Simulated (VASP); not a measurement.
# Te2Pt (P-3m1) in VASP: further runs, part 2 of 2

VASP 6.6.1. Earlier steps stand in the parts before.

## Step 3: Single point, PBEsol+U, collinear spin, antiferromagnetic start

File INCAR:

```
SYSTEM = Te2Pt
PREC = Accurate
ENCUT = 520
EDIFF = 1E-6
ISMEAR = 0
SIGMA = 0.05
LREAL = .FALSE.
LASPH = .TRUE.
NELM = 60
ALGO = Normal
ISIF = 2
LWAVE = .FALSE.
LCHARG = .TRUE.
ISPIN = 2
MAGMOM = 0.5 -0.5 0 0 0 0
LORBIT = 11
LMAXMIX = 4
LDAU = .TRUE.
LDAUTYPE = 2
LDAUL = 2 -1
LDAUU = 2 0
LDAUJ = 0 0
LDAUPRINT = 1
GGA = PS
LELF = .TRUE.
LVHAR = .TRUE.
NBANDS = 35
```

File KPOINTS:

```
regular mesh
0
G
  7 7 4
  0 0 0
```

File POSCAR:

```
Te2Pt
1.0
    4.0179994500      0.0000000000      0.0000000000
   -2.0089997300      3.4796896000      5.2119993300
    0.0000000000      0.0000000000     10.4239986600
Pt Te
2 4
Direct
    0.0000000000      0.0000000000      0.0000000000
    0.0000000000      0.0000000000      0.5000000000
    0.3333333333      0.6666666667      0.7916666667
    0.6666666667      0.3333333333      0.2083333334
    0.3333333333      0.6666666667      0.2916666666
    0.6666666667      0.3333333333      0.7083333334
```

Potentials or basis: VASP PAW PBE potentials, release 64 (Pt, Te).

Started as:

```bash
> cat potpaw_PBE.64/Pt/POTCAR potpaw_PBE.64/Te/POTCAR > POTCAR
> mpirun -np 1 vasp_std > vasp.out
```

OUTCAR:

```text
SYSTEM = Te2Pt
   PREC = Accurate
   ENCUT = 520
   EDIFF = 1E-6
   ISMEAR = 0
   LREAL = .FALSE.
   LASPH = .TRUE.
   NELM = 60
   ISIF = 2
   ISPIN = 2
   LORBIT = 11
   GGA = PS

 ion  position               nearest neighbor table
   1  0.000  0.000  0.000-   6 2.66   5 2.66   6 2.66   5 2.66   4 2.66   3 2.66
   2  0.000  0.000  0.500-   4 2.66   3 2.66   4 2.66   3 2.66   6 2.66   5 2.66
   3  0.333  0.667  0.792-   2 2.66   2 2.66   1 2.66   4 3.49   6 3.49   6 3.49   4 3.49   4 3.49
                             6 3.49
   4  0.667  0.333  0.208-   2 2.66   2 2.66   1 2.66   5 3.49   3 3.49   5 3.49   3 3.49   3 3.49
                             5 3.49
   5  0.333  0.667  0.292-   1 2.66   1 2.66   2 2.66   4 3.49   6 3.49   6 3.49   4 3.49   4 3.49
                             6 3.49
   6  0.667  0.333  0.708-   1 2.66   1 2.66   2 2.66   3 3.49   5 3.49   5 3.49   3 3.49   3 3.49
                             5 3.49

  LATTYP: Found a body centered orthorhombic cell.
 ALAT       =     4.0179994500
 B/A-ratio  =     1.7320508095
 C/A-ratio  =     2.5943255567

[... 2124 lines left out ...]
  Total        2.0689450      2.0853323      1.8486643     -0.0000000     -0.1272456      0.0000000
  in kB       22.7444164     22.9245662     20.3228170     -0.0000000     -1.3988414      0.0000000
  external PRESSURE =      21.9972665 kB  Pullay stress =       0.0000000 kB

 VOLUME and BASIS-vectors are now :
 -----------------------------------------------------------------------------
  energy-cutoff  :      520.00
  volume of cell :      145.74
      direct lattice vectors                 reciprocal lattice vectors
     4.017999450  0.000000000  0.000000000     0.248880074  0.143690978  0.000000000
    -2.008999730  3.479689600  5.211999330     0.000000000  0.287381955  0.000000000
     0.000000000  0.000000000 10.423998660     0.000000000 -0.143690977  0.095932476

 POSITION                                       TOTAL-FORCE (eV/Angst)
 -----------------------------------------------------------------------------------
      0.00000      0.00000      0.00000         0.000000      0.000000      0.000000
      0.00000      0.00000      5.21200         0.000000      0.000000      0.000000
     -0.00000      2.31979     11.72700        -0.000000      0.015246      0.587804
      2.00900      1.15990      3.90900         0.000000     -0.015246     -0.587804
     -0.00000      2.31979      6.51500        -0.000000      0.015246      0.587804
      2.00900      1.15990      9.12100         0.000000     -0.015246     -0.587804
 -----------------------------------------------------------------------------------
    total drift:                                0.000000     -0.000000     -0.000000

  FREE ENERGIE OF THE ION-ELECTRON SYSTEM (eV)
  ---------------------------------------------------
  free  energy   TOTEN  =       -27.6432353027 eV

  energy  without entropy=      -27.6396022591  energy(sigma->0) =      -27.64141878

 total charge

# of ion       s       p       d       tot
------------------------------------------
    1        0.671   0.668   8.280   9.619
    2        0.671   0.668   8.280   9.619
    3        1.398   1.864   0.074   3.336
    4        1.398   1.864   0.074   3.336
    5        1.398   1.864   0.074   3.336
    6        1.398   1.864   0.074   3.336
--------------------------------------------------
tot          6.935   8.791  16.856  32.583

 magnetization (x)

# of ion       s       p       d       tot
------------------------------------------
    1        0.000   0.000   0.000   0.000
    2       -0.000  -0.000  -0.000  -0.000
    3       -0.000   0.000  -0.000  -0.000
    4       -0.000   0.000  -0.000  -0.000
    5        0.000  -0.000   0.000   0.000
    6        0.000  -0.000   0.000   0.000
--------------------------------------------------
tot          0.000   0.000   0.000   0.000
```

OSZICAR:

```text
N       E                     dE             d eps       ncg     rms          rms(c)
DAV:   1     0.223227175500E+03    0.22323E+03   -0.18270E+04  8408   0.108E+03
DAV:   2    -0.153914225434E+02   -0.23862E+03   -0.22532E+03  9942   0.206E+02
DAV:   3    -0.279876169684E+02   -0.12596E+02   -0.12379E+02 10062   0.455E+01
DAV:   4    -0.281815381736E+02   -0.19392E+00   -0.19366E+00  9978   0.630E+00
DAV:   5    -0.281864071324E+02   -0.48690E-02   -0.48686E-02  9965   0.100E+00    0.217E+01
DAV:   6    -0.278008666965E+02    0.38554E+00   -0.19866E+00  9124   0.961E+00    0.132E+01
DAV:   7    -0.277031928067E+02    0.97674E-01   -0.59863E-01  8877   0.568E+00    0.417E+00
DAV:   8    -0.276419288492E+02    0.61264E-01   -0.16043E-01  9206   0.292E+00    0.987E-01
DAV:   9    -0.276430969232E+02   -0.11681E-02   -0.20593E-02  9750   0.700E-01    0.499E-01
DAV:  10    -0.276432519300E+02   -0.15501E-03   -0.10473E-03  9723   0.167E-01    0.225E-01
DAV:  11    -0.276432320809E+02    0.19849E-04   -0.28103E-04  9625   0.894E-02    0.103E-01
DAV:  12    -0.276432351700E+02   -0.30891E-05   -0.28528E-05  9568   0.245E-02    0.362E-02
DAV:  13    -0.276432353027E+02   -0.13276E-06   -0.59231E-06  9641   0.160E-02
   1 F= -.27643235E+02 E0= -.27641419E+02  d E =-.363304E-02  mag=     0.0000
```

stdout:

```text
POSCAR found type information on POSCAR PtTe
 POSCAR found :  2 types and       6 ions
 scaLAPACK will be used
 -----------------------------------------------------------------------------
|                                                                             |
|                                                                             |
|     You enforced a specific xc type in the INCAR file but a different       |
[... 22 lines left out ...]
 -----------------------------------------------------------------------------

 POSCAR, INCAR and KPOINTS ok, starting setup
 FFT: planning ... GRIDC
 FFT: planning ... GRID_SOFT
 FFT: planning ... GRID
 WAVECAR not read
 entering main loop
```

Wall time 15 min (1 thread of Intel Xeon Platinum 8375C at 2.90GHz (Ice Lake), shared host); peak memory 0.71 GiB.

Results:

```yaml
Free_energy: -27.6432 eV
Pressure: 2.2 GPa
Largest_force: 0.588 eV/Å
Band_gap_on_the_k_mesh: none (metal or under the smearing width)
Net_moment: 0.00 μB per cell
Valence_electrons_inside_the_program's_atomic_spheres: Pt 9.62; Te 3.34
```

Forces in eV/Å, atoms in the order of the input:
```
Pt   0.000  0.000  0.000
Pt   0.000  0.000  0.000
Te   0.000  0.015  0.588
Te   0.000 -0.015 -0.588
Te   0.000  0.015  0.588
Te   0.000 -0.015 -0.588
```

Stress tensor (GPa, compression positive):
```
 2.27  0.00  0.00
 0.00  2.29 -0.14
 0.00 -0.14  2.03
```

Levels at points of the mesh, in eV from the Fermi level:
Spin up:
```csv
k point,band 18,band 19,band 20,band 21,band 22,band 23,band 24,band 25,band 26,band 27
"(0.00, 0.00, 0.00)",-2.62,-0.76,-0.53,-0.52,0.58,1.11,1.12,1.32,1.37,2.70
"(0.00, 0.00, 0.50)",-2.45,-2.02,-2.02,-1.94,-1.94,1.87,1.87,1.93,1.93,4.28
```
Spin down:
| k point | band 20 | band 21 | band 22 | band 23 | band 24 | band 25 |
| --- | --- | --- | --- | --- | --- | --- |
| (0.00, 0.00, 0.00) | -0.53 | -0.52 | 0.58 | 1.11 | 1.12 | 1.32 |
| (0.00, 0.00, 0.50) | -2.02 | -1.94 | -1.94 | 1.87 | 1.87 | 1.93 |

Eigenvalues of the final occupation matrices:
```tsv
site	spin	trace	eigenvalues
site 1 d	1	4.17	0.75 0.75 0.89 0.89 0.89
site 1 d	2	4.17	0.75 0.75 0.89 0.89 0.89
site 2 d	1	4.17	0.75 0.75 0.89 0.89 0.89
site 2 d	2	4.17	0.75 0.75 0.89 0.89 0.89
```

Caveat: the PAW data sets were made with another functional, which shifts forces and pressure a little; the U is typed as a test and isn't derived for this compound.
